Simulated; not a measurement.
# FeS: one crystal by all-electron and frozen-core methods, part 2 of 2

Aim: solve FeS at one geometry with full-potential LAPW, PAW on the default files and datasets made for this crystal, and see where they agree.

DFT PBE; a database cell (COD). «Crystal datasets» are all-electron PAW datasets made for this crystal. The steps go on from the part before.

### 3 PAW on the default files

Input file input.yaml:

```yaml
crystal:
  lattice:
    - [3.4300012406, 0.0, 0.0]
    - [-1.7150006203, 2.9704682094, 0.0]
    - [0.0, 0.0, 5.79]
  atoms:
    - { symbol: Fe, position: [0.0, 0.0, 0.0], spin: 3.0 }
    - { symbol: Fe, position: [0.0, 0.0, 0.5], spin: 3.0 }
    - { symbol: S, position: [0.3333333333, 0.6666666667, 0.25] }
    - { symbol: S, position: [0.6666666667, 0.3333333333, 0.75] }
magnetization:
  spin_polarized: true
kpoints:
  mp_grid: { grid: [11, 11, 6] }
  band_path:
    path:
      - [0.0, 0.0, 0.0]
      - [0.5, 0.0, 0.0]
      - [0.3333333333, 0.3333333333, 0.0]
      - [0.0, 0.0, 0.0]
      - [0.0, 0.0, 0.5]
      - [0.5, 0.0, 0.5]
      - [0.3333333333, 0.3333333333, 0.5]
      - [0.0, 0.0, 0.5]
      - [0.5, 0.0, 0.5]
    npoints: 8
scf:
  occupations: { method: fermi_dirac, width: 0.05 }
hamiltonian:
  xc: pbe
  pseudopotentials: { kind: paw }
output:
  forces: true
  stress: true
  eigenvalues: true
  efg: { contact_densities: true }
  populations: true
  bader: true
  dos: { projected: true, de: 0.2, e_range: [-14, 8] }
```

Log:

```text
Engine: dft
Pseudopotentials: kind: paw
Pseudopotential: Fe, paw, valence charge 16, recommended cutoff 420 eV (normal)
Pseudopotential: S, paw, valence charge 6, recommended cutoff 420 eV (normal)
Functional definition: PBE
  parameter kappa = 0.804
  parameter beta = 0.06672455060314922
  exchange = pbe_x(kappa = kappa, mu = beta*pi^2/3)
  correlation = pbe_c(beta = beta)
Crystal: 4 atoms, lattice volume = 58.993 Å³
Basis set: ecut = 420 eV, 1135 PW (Γ), exchange–correlation on 48×48×80 points (8 copies of the dense FFT grid, shifted against one another)
Bands: 30, of which v1, the nominal top of the filled ones, is band 22 counted from 1 (21 counted from 0)
Symmetry: 24 space group operations
Space group: P63/mmc (ITA 194), of the structure as read, at distance tolerance 3.9e-5 Å
Magnetic group: BNS 194.263 (UNI 1493), of the structure as read, at distance tolerance 3.9e-5 Å
k-points: 64 of 726
Non-local potential: Fe, projectors of the file, l = 0: 3, l = 1: 2, l = 2: 3, l = 3: 1
Non-local potential: S, projectors of the file, l = 0: 2, l = 1: 2, l = 2: 2
PAW form: soft (Blöchl's): semilocal exchange-correlation on the pseudo side does not see the compensation charge
PAW one-centre angular grid: Fe, 590 points (default); XC on 64 Gauss nodes
PAW one-centre angular grid: S, 110 points (default); XC on 64 Gauss nodes
Initial density: superposition of atomic densities (chi_scale 0.1, normalization cell, long waves kept (reshape's long-wave potential 0.00 eV rms))
Starting moments: Σ|m| = 6 μB on 2 of 4 sites
Initial wavefunctions: pseudopotential atomic-orbital guess
Functional: x = pbe(κ = 0.804, μ = 0.2195149727645171), c = pbe(β = 0.06672455060314922)
SCF iter   1: F=—  HF=-10763.972834 eV  |F-HF|=—  |Δ(HF+E_count)|=         —  Δρ=5.06e-2 (↑5.06e-2 ↓2.39e-2)  dr2=2.57e0  dr2_m=2.37e-1  M=6.105 μB ∫|m|=6.118 μB  β_m=0.30  ethr=3.10e-3  ⟨swp⟩=4.9  Hψ=14539  notcnv=0
Mixer restart at iter 1: flushing history
preconditioner: auto → Kerker (q_TF=auto, 2.598 Å⁻¹)  [metal: Δε(μ)=0.005 eV  Ē_g=8.021 eV  σ=0.050 eV  W_gap=0.03  n_scr=22 (ndim 8)  ℏωp=25.6 eV  f_vac=0.000  D(μ)=5.45/eV (n_scr^D=66)]
spin=Collinear: Kerker preconditioning applied to the charge; magnetization (m = ρ↑ − ρ↓) channel mixes plain (no charge-response kernel on spin).
SCF iter   2: F=—  HF=-10765.010206 eV  |F-HF|=—  |Δ(HF+E_count)|=    1.04e0  Δρ=2.22e-2 (↑2.22e-2 ↓1.80e-2)  dr2=7.43e-1  dr2_m=6.54e-2  M=6.044 μB ∫|m|=6.068 μB  β_m=0.42  ethr=3.10e-3  ⟨swp⟩=2.1  Hψ=6722  notcnv=0  defer=115
SCF iter   3: F=—  HF=-10765.697395 eV  |F-HF|=—  |Δ(HF+E_count)|=   6.87e-1  Δρ=1.31e-2 (↑7.62e-3 ↓1.31e-2)  dr2=2.60e-1  dr2_m=1.28e-2  M=5.841 μB ∫|m|=5.886 μB  β_m=0.62  ethr=1.69e-3  ⟨swp⟩=2.1  Hψ=5678  notcnv=0  defer=121
SCF iter   4: F=—  HF=-10765.832544 eV  |F-HF|=—  |Δ(HF+E_count)|=   1.35e-1  Δρ=8.26e-3 (↑8.26e-3 ↓6.14e-3)  dr2=3.24e-2  dr2_m=1.93e-2  M=5.665 μB ∫|m|=5.729 μB  β_m=0.81  ethr=5.90e-4  ⟨swp⟩=2.7  Hψ=6660  notcnv=0  defer=123
SCF iter   5: F=—  HF=-10765.828733 eV  |F-HF|=—  |Δ(HF+E_count)|=         —  Δρ=2.55e-3 (↑1.86e-3 ↓2.55e-3)  dr2=7.37e-3  dr2_m=1.71e-4  M=5.661 μB ∫|m|=5.726 μB  β_m=0.81  ethr=7.37e-5  ⟨swp⟩=2.3  Hψ=6399  notcnv=0  defer=125
Mixer restart at iter 5: flushing history
SCF iter   6: F=—  HF=-10765.831522 eV  |F-HF|=—  |Δ(HF+E_count)|=   2.79e-3  Δρ=2.84e-3 (↑2.84e-3 ↓7.77e-4)  dr2=3.50e-3  dr2_m=1.05e-3  M=5.691 μB ∫|m|=5.753 μB  β_m=0.68  ethr=1.68e-5  ⟨swp⟩=2.0  Hψ=7544  notcnv=0  defer=125
SCF iter   7: F=—  HF=-10765.829927 eV  |F-HF|=—  |Δ(HF+E_count)|=   1.59e-3  Δρ=1.11e-3 (↑5.85e-4 ↓1.11e-3)  dr2=6.42e-4  dr2_m=2.83e-4  M=5.692 μB ∫|m|=5.756 μB  β_m=0.55  ethr=7.96e-6  ⟨swp⟩=2.2  Hψ=7457  notcnv=0  defer=125
SCF iter   8: F=—  HF=-10765.830184 eV  |F-HF|=—  |Δ(HF+E_count)|=   2.57e-4  Δρ=4.70e-4 (↑4.70e-4 ↓2.15e-4)  dr2=1.31e-4  dr2_m=3.77e-5  M=5.704 μB ∫|m|=5.767 μB  β_m=0.72  ethr=1.46e-6  ⟨swp⟩=2.0  Hψ=5578  notcnv=0  defer=125
SCF iter   9: F=—  HF=-10765.830194 eV  |F-HF|=—  |Δ(HF+E_count)|=   1.01e-5  Δρ=1.33e-4 (↑5.24e-5 ↓1.33e-4)  dr2=1.83e-5  dr2_m=1.53e-6  M=5.706 μB ∫|m|=5.769 μB  β_m=0.86  ethr=2.98e-7  ⟨swp⟩=2.2  Hψ=5556  notcnv=0  defer=125
SCF iter  10: F=—  HF=-10765.830199 eV  |F-HF|=—  |Δ(HF+E_count)|=   5.17e-6  Δρ=3.66e-5 (↑3.66e-5 ↓3.65e-5)  dr2=1.84e-7  dr2_m=6.86e-7  M=5.704 μB ∫|m|=5.768 μB  β_m=0.79  ethr=4.16e-8  ⟨swp⟩=2.0  Hψ=5402  notcnv=0  defer=125
SCF iter  11: F=—  HF=-10765.830199 eV  |F-HF|=—  |Δ(HF+E_count)|=   8.25e-8  Δρ=7.27e-6 (↑4.64e-6 ↓7.27e-6)  dr2=1.52e-8  dr2_m=1.44e-8  M=5.704 μB ∫|m|=5.768 μB  β_m=0.90  ethr=4.19e-10  ⟨swp⟩=2.1  Hψ=5952  notcnv=0  defer=125
SCF iter  12: F=-10765.830199 eV  HF=-10765.830199 eV  |F-HF|=8.24e-9  |Δ(HF+E_count)|=   2.44e-8  Δρ=5.09e-6 (↑1.71e-6 ↓5.09e-6)  dr2=1.19e-8  dr2_m=5.22e-9  M=5.705 μB ∫|m|=5.768 μB  ethr=3.45e-11  ⟨swp⟩=4.6  Hψ=13445  notcnv=0
SCF 1 converged in 12 iterations: F = -10765.830199 eV  dr2 = 1.19e-8
WARN: an SCF from antiferromagnetic starting moments (-3.00, 3.00, 0.00, 0.00 Bohr magnetons, atom by atom) was not made, by what the run has read of turns of its moments that order reads lower: the deck asks for what bars it, or types moments that do (magnetization.spin_polarized, in the input reference, names some of the keys), or the run goes by scf.lower_state_search: light, the default, which as a rule tries one only behind a close that has lost an order of both signs, or on which an open d or half-filled 4f shell of a PAW file has lost a moment that was set nearer to Hund's than to what is left; or, under a Hubbard U, one that names an f shell that the input leaves bare beside given moments, or a larger moment for a shell of low spin that is given one. standard, with a start from the atoms, tries one behind each close (in a relaxation, ahead of its steps or at their end). To set out from that order, type those moments (crystal.atoms[].spin; where shells were raised to Hund's moment, beside crystal.symmetry.detect: false) under scf.lower_state_search: light. The bands of the close that named these starting moments, or of the one ahead of a search that led to it (under cold or Methfessel-Paxton smearing those of the Gaussian ahead of it) read a cost of -251.58 meV for the turn to them, carried on from a small turn (-251.58 by the pairs of d shells alone)
NSCF: frozen V_eff on 65 k-points
SCF converged after 12 iterations
Magnetization: 5.7045 μB (24.8523 up, 19.1477 down)
Absolute magnetization: 5.7678 μB (∫|ρ↑−ρ↓|, with the PAW one-centre terms)
Spin contamination: 0.0921 ħ² per cell (⟨S²⟩ above its minimum at these occupations)
Per-site moments (μB) at R_I (Å): [(2.658312301410904, 1.0118358813939774), (2.658312301410904, 1.0118358813939776), (0.10032016727064197, 1.0118358813939776), (0.10032016727064202, 1.0118358813939774)]
Free energy (F): -10765.830199 eV
Harris-Foulkes:  -10765.830199 eV  (|F-HF|=8.24e-9)
Internal energy: -10765.788476 eV  (E = F + TS)
E sigma→0 (E₀):  -10765.809338 eV
Entropy (-TS):   -0.041723 eV (-10.431 meV/atom)
Fermi energy:    12.453244 eV
--- Per-component energies (eV) ---
  E_band       = -575.666191
  E_kinetic    = 906.574999
  E_local      = -5721.795901  (includes V_loc(G=0)·N_el)
  E_nonlocal   = 507.777709
  E_hartree    = 2411.030779
  E_xc         = -426.213055
  E_vxc        = -473.605862  (∫ρ·V_xc dr)
  E_paw        = -3939.338225  (= ΣΔE_a)
  E_vpaw       = -616.689097  (= ΣTr[D̂ρ^β])
  E_aug_tail   = 0.001704  (compensation charges beyond the density's cutoff)
  E_ewald      = -4503.826487
  E_smearing   = -0.041723  (= −TS)
  E_closure    = -0.000000  (closes the sum)
  Σ components = -10765.830199   (vs F -10765.830199, Δ=0.00e0)
--- Forces (eV/Å), atoms counted from 1 ---
  atom   1  Fe    -0.00000000     0.00000000     0.00000000
  atom   2  Fe    -0.00000000     0.00000000    -0.00000000
  atom   3  S      0.00000000     0.00000000     0.00000000
  atom   4  S      0.00000000    -0.00000000     0.00000000
  max |Σ_I F_I| component: 4.73e-30 eV/Å
--- Stress (GPa, compression-positive) ---
       -5.323968      -0.000000       0.000000
       -0.000000      -5.323968       0.000000
        0.000000       0.000000      -5.428030
  P = ⅓ Tr σ = -5.3587 GPa (-53.587 kbar)
--- PAW observables at the nuclei: V_zz in 10²¹ V/m², potentials from the cell's mean, atoms counted from 1 ---
  atom   1  Fe V_zz =    -0.833699   η = 0.0000   by run symmetry: allowed
            electrostatic potential = -3206.666512 V   contact ρ = 100560.851430 e/Å³   contact ρ_s (e/Å³): all electrons -0.935918, valence +5.330471
  atom   2  Fe V_zz =    -0.833699   η = 0.0000   by run symmetry: allowed
            electrostatic potential = -3206.666512 V   contact ρ = 100560.851430 e/Å³   contact ρ_s (e/Å³): all electrons -0.935918, valence +5.330471
  atom   3  S  V_zz =    -0.108541   η = 0.0000   by run symmetry: allowed
            electrostatic potential = -1636.829115 V   contact ρ = 19768.290326 e/Å³   contact ρ_s (e/Å³): all electrons +4.059814, valence +4.032520
  atom   4  S  V_zz =    -0.108541   η = 0.0000   by run symmetry: allowed
            electrostatic potential = -1636.829115 V   contact ρ = 19768.290326 e/Å³   contact ρ_s (e/Å³): all electrons +4.059814, valence +4.032520
--- Band table (eV; the first three rows and the last of 128) ---
  k-point 0 ↑: bands = ["-76.3243", "-76.3203", "-42.4173", "-42.3879", "-42.3879", "-42.3833", "-42.3833", "-42.3664", "-3.0312", "-1.3300", "4.6587", "7.4810", "7.4810", "8.5853", "9.3574", "9.3574", "9.5438", "9.5438", "10.3041", "10.3041", "10.5800", "10.8452", "10.8452", "10.9266", "13.4961", "13.4961", "15.9285", "16.2775", "19.3126", "19.3126"]
  k-point 1 ↑: bands = ["-76.3240", "-76.3206", "-42.4139", "-42.3876", "-42.3876", "-42.3836", "-42.3836", "-42.3698", "-2.9465", "-1.4929", "4.9673", "7.5572", "7.5572", "8.4796", "9.0990", "9.0990", "9.5825", "9.5825", "10.1814", "10.1814", "10.2747", "10.7942", "11.2273", "11.2273", "13.3829", "13.3829", "16.4026", "16.4690", "19.3857", "19.3857"]
  k-point 2 ↑: bands = ["-76.3233", "-76.3213", "-42.4046", "-42.3867", "-42.3867", "-42.3844", "-42.3844", "-42.3792", "-2.7011", "-1.8823", "5.7785", "7.7820", "7.7820", "7.9070", "8.6082", "8.6082", "9.6908", "9.6908", "9.9762", "10.0186", "10.0186", "10.4730", "11.8852", "11.8852", "13.0508", "13.0508", "16.9626", "17.2893", "19.6206", "19.6206"]
  k-point 63 ↓: bands = ["-73.2780", "-73.2780", "-39.4267", "-39.4267", "-39.4132", "-39.4132", "-39.4110", "-39.4110", "-0.7898", "-0.7898", "6.2250", "6.2250", "6.9966", "6.9966", "8.4731", "8.4731", "11.8652", "11.8652", "12.6829", "12.6829", "12.9419", "12.9419", "13.1804", "13.1804", "15.0045", "15.0045", "17.4325", "17.4325", "18.6928", "18.6928"]
--- Löwdin populations: 4 sites ---
  site symbol       q [e]    m [muB]
     0     Fe     15.3049     2.6792
     1     Fe     15.3049     2.6792
     2      S      6.4904     0.1970
     3      S      6.4904     0.1970
  spilling = 0.009304 (of n_electrons = 44.000000)
--- Bader charges: 4 sites ---
  site symbol  charge [e]  shift [e]    m [muB]
     0     Fe      0.9017     0.0047     2.7300
     1     Fe      0.9017     0.0047     2.7300
     2      S     -0.9017     0.0047     0.1222
     3      S     -0.9017     0.0047     0.1222
  estimated error of the sums over rays = 4.6e-4 e
```

Caution: the run may have ended on a state that is not the lowest.

It took 48 s on 1 thread, shared host.

In short: pressure -5.36 GPa; no gap; spin moments Fe1 2.66, S3 0.10 μB; Vzz Fe1 -0.83 (η = 0.00), S3 -0.11 (η = 0.00) (10²¹ V/m²).

```
atom  Bader charge (e)  basin volume (Å³)
 Fe1             +0.90              10.65
  S3             -0.90              18.84
```

### 4 Datasets made for this crystal

Changes to input.yaml since step 3:

```diff
@@ -30,3 +30,3 @@
   xc: pbe
-  pseudopotentials: { kind: paw }
+  pseudopotentials: { kind: all_electron, datasets: crystal }
 output:
@@ -36,4 +36 @@
   efg: { contact_densities: true }
-  populations: true
-  bader: true
-  dos: { projected: true, de: 0.2, e_range: [-14, 8] }
```

Log, shortened:

```text
[...]
[... 1 set-up line as earlier in the session ...]
Pseudopotential: Fe, paw, valence charge 16, recommended cutoff 280 eV (normal), Koelling and Harmon's equation, gaussian nucleus
Pseudopotential: S, paw, valence charge 6, recommended cutoff 280 eV (normal), Koelling and Harmon's equation, gaussian nucleus
[... 1 set-up line as earlier in the session ...]
[...]
a search for the magnetic state begins, with frozen cores and fixed partial waves. It gives no result and prints no iterations
WARN: the search for the magnetic state of this step took 11 SCF iterations with frozen cores. It stayed in its first state, in which the spheres begin. It saw a lower state and didn't keep it. A lower state may remain. Its SCFs, which print nothing, raised: other_magnetic_order. The [...]
Crystal: 4 atoms, lattice volume = 58.993 Å³
Basis set: ecut = 280 eV, 627 PW (Γ), exchange–correlation on 40×40×64 points (8 copies of the dense FFT grid, shifted against one another)
[...]
       -0.000000      -5.282089       0.000000
        0.000000       0.000000      -5.332800
  P = ⅓ Tr σ = -5.2990 GPa (-52.990 kbar)
--- PAW observables at the nuclei: V_zz in 10²¹ V/m², potentials from the cell's mean, atoms counted from 1 ---
  atom   1  Fe V_zz =    -0.777076   η = 0.0000   by run symmetry: allowed
            electrostatic potential = -3206.655969 V   contact ρ = 100622.912837 e/Å³   contact ρ_s (e/Å³): all electrons -0.914503, valence +7.349674
  atom   2  Fe V_zz =    -0.777076   η = 0.0000   by run symmetry: allowed
            electrostatic potential = -3206.655969 V   contact ρ = 100622.912837 e/Å³   contact ρ_s (e/Å³): all electrons -0.914503, valence +7.349674
  atom   3  S  V_zz =    -0.151955   η = 0.0000   by run symmetry: allowed
            electrostatic potential = -1636.772287 V   contact ρ = 19786.376787 e/Å³   contact ρ_s (e/Å³): all electrons +4.058823, valence +4.044603
  atom   4  S  V_zz =    -0.151955   η = 0.0000   by run symmetry: allowed
            electrostatic potential = -1636.772287 V   contact ρ = 19786.376787 e/Å³   contact ρ_s (e/Å³): all electrons +4.058823, valence +4.044603
--- Band table (eV; the first three rows and the last of 128) ---
[... band rows left out ...]
[...]
```

Run time: 99 s. Hardware: 1 thread, shared host.

In short: pressure -5.30 GPa; no gap; spin moments Fe1 2.66, S3 0.10 μB; Vzz Fe1 -0.78 (η = 0.00), S3 -0.15 (η = 0.00) (10²¹ V/m²).

```
atom  contact density (e/Å³)  contact field (T)
 Fe1                100622.9               -7.1
  S3                19786.38               31.5
```

### 5 The methods compared

```
          method  pressure (GPa)  moment Fe1 (μB)  moment S3 (μB)  Vzz Fe1 (10²¹ V/m²)  Vzz S3 (10²¹ V/m²)  SCF cycles, all passes
            LAPW           -5.30             2.75            0.10                    –                   –                      11
             PAW           -5.36             2.66            0.10                -0.83               -0.11                      12
crystal datasets           -5.30             2.66            0.10                -0.78               -0.15                      12
```

### 6 What came out

This closing draws on all 2 parts.

| quantity | value |
| --- | --- |
| pressure | LAPW -5.30, PAW -5.36, crystal datasets -5.30 GPa |
| gap (LAPW) | none |
| spin moments (LAPW) | Fe1 2.75, S3 0.10 μB |
| Bader charges (PAW) | Fe1 +0.90, S3 -0.90 e |

**Reading.** The pressure of -5.3 GPa pushes the cell to shrink, with the atoms held in place. There is no gap at this level; the crystal is a metal here. Within 0.3 eV of the Fermi level the largest projected share is Fe 3d (79 %). The projection holds only the free atom's occupied shells (Fe 4s, Fe 3d, S 3s, S 3p in this range). The field gradient at Fe1, the largest by crystal datasets, is -0.83 by PAW and -0.78 by crystal datasets (10²¹ V/m²); frozen cores can miss part of the core's response. In pressure, PAW differs from LAPW by -0.06 GPa. Site moments are counted in spheres whose radii differ between the methods. The price, with the outputs that each input asks for: 2.2 min for LAPW against 48 s for PAW, about 2.7 to one. The program flagged that another magnetic order may lie lower than the state reached here.
